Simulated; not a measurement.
# BaGaGeH (P3m1): lattice vibrations

```xyz
4
Lattice="4.3065 0.0000 0.0000 -2.1533 3.7296 0.0000 0.0000 0.0000 5.0943" Properties=species:S:1:pos:R:3 pbc="T T T"
Ba    0.0000    0.0000   -0.0273
Ga    2.1533    1.2432    2.7594
Ge    0.0000    2.4864    2.2496
H     2.1533    1.2432    4.4931
```

Level of theory, where no other is named: PBEsol, all-electron LAPW, scalar-relativistic. k mesh 10×10×6, fixed occupations, basis error target 1 meV/atom. The cell was relaxed by PAW under this functional.

Atoms are displaced by 0.01 Å in the primitive cell, which gives the zone-centre modes alone. Negative values stand for unstable modes. The zone centre has no LO-TO term.

Question: Is the structure dynamically stable at these wave vectors?

Answer: Yes, no mode is unstable there; wave vectors off this mesh aren't tested.

Question: How do the optical zone-centre modes decompose, and which are active?

Answer: Point group 3m: Γ_opt = 3E + 3A1.

```
label    cm⁻¹      activity     mostly
    E   104.4  IR and Raman  Ba (51 %)
   A1   113.0  IR and Raman  Ge (53 %)
   A1   137.1  IR and Raman  Ga (71 %)
    E   231.5  IR and Raman  Ga (50 %)
    E   854.4  IR and Raman  H (100 %)
   A1  1154.7  IR and Raman   H (99 %)
```

Question: How well do frozen-core PAW files reproduce these all-electron values?

Answer: With a cutoff of 420 eV and displacements of 0.0025 Å, the r.m.s. difference over the modes is 0.7 cm⁻¹; the largest difference is 1157.0 (PAW) against 1154.7 cm⁻¹ (LAPW).

Question: Linear response on PAW files adds the field. What are the dielectric tensor, the Born charges and the LO shift?

Answer: ε∞ = (23.00, 23.00, 14.32) along x, y, z with local fields. Born charges (xx, yy, zz): Ba1 (1.94, 1.94, 2.49); Ga2 (2.06, 2.06, 1.24); Ge3 (-2.49, -2.49, -1.86); H4 (-1.51, -1.51, -1.87). For q along x the macroscopic field gives longitudinal modes at 105.6 (from 104.4), 240.2 (from 231.6), 888.4 (from 854.5) cm⁻¹. For q along z the macroscopic field gives longitudinal modes at 130.9 (from 113.0), 137.4 (from 137.1), 1218.3 (from 1157.0) cm⁻¹. Without the field the optical modes lie at 104.4 (E), 113.0 (A1), 137.1 (A1), 231.6 (E), 854.5 (E), 1157.0 (A1) cm⁻¹. With the ions free to follow the field, the program's ε₀ is (27.35, 27.35, 21.44).

Keep in mind: zone-boundary modes aren't tested; the gap is tiny at this level, and band order or a closed gap can change these values; the frozen-core PAW files of the compared runs were fitted under PBE, their cores solved anew for this functional; field response not resolved by the mesh; semilocal gaps are low, and ε∞ tends to come out large.

Timing: 3 timed runs behind this (PBEsol phonon) needed 3.2 to 38 min of wall time each, on one thread of Intel Xeon Platinum 8259CL (Skylake/Cascade Lake). Launch command: `dft run input.yaml --threads 1 --pin off --max-ram 3072MiB --backend cpu --events-out ev --progress --plain --runs-dir out`. The hosts were shared, so the times are rough. The program was a development build.
